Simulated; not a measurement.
**SrO under changes of volume**

One of the cells (16.901 Å³/atom); the others are scaled copies at fixed shape and fractional positions:

```
Sr O
1.0
     0.00000    2.56630    2.56630
     2.56630    0.00000    2.56630
     2.56630    2.56630    0.00000
Sr O
1 1
Cartesian
  2.5663 2.5663 2.5663
  0.0000 0.0000 0.0000
```

- Program: an electronic-structure code
- Functional: r2SCAN
- Potentials or basis: all-electron LAPW, scalar-relativistic
- Cutoff: 217 eV (chosen from the basis error)
- Basis error allowed: 0.001 eV/atom
- k mesh: 9 × 9 × 9
- Occupations: fermi-dirac, width 0.05 eV
- Spin: no spin polarisation

| volume (Å³/atom) | energy over the lowest point (meV/atom) | pressure (GPa) | gap on the mesh (eV) |
| --- | --- | --- | --- |
| 15.887 | 32.13 | 8.6 | 3.82 |
| 16.225 | 16.74 | 6.0 | 3.83 |
| 16.563 | 6.60 | 3.6 | 3.84 |
| 16.901 | 1.19 | 1.5 | 3.85 |
| 17.239 | 0.00 | -0.4 | 3.86 |
| 17.577 | ? | ? | ? |
| 17.915 | 8.66 | -3.6 | 3.87 |

**Question.** What does the run at 17.577 Å³/atom give?

**Answer.** Energy over the lowest point 2.63 meV/atom; pressure -2.1 GPa; gap on the mesh 3.86 eV.

Worked out: A Birch-Murnaghan fit of order 3 (a polynomial in V^(-2/3)) to the other rows has its minimum at 17.17 Å³/atom with B0 = V·E''(V) = 94 GPa and B' = 4.4. It gives 2.62 meV/atom at 17.577 Å³/atom, against the run's 2.63, and -dE/dV = -2.1 GPa, against -2.1. A straight line through the other rows of the gap, of slope 0.429 eV per unit of ln V, gives 3.87 eV, against the run's 3.86.

Energies are extrapolated to zero smearing.

Caveats: an odd mesh through Γ misses points on the zone boundary, where band edges often lie. Spin-orbit coupling on Sr is left out.

Time and hardware: 7 timed runs behind this (r2SCAN single point; inputs of 2 atoms) needed 5.4 to 9.9 s of wall time each (median 7.1 s), on one thread of AMD EPYC 7R13 (Zen 3). Launch command: `dft run input.yaml --threads 1 --pin off --max-ram 3072MiB --backend cpu --events-out ev --progress --plain --runs-dir out`. The hosts were shared, so the times are rough. The program was a development build.
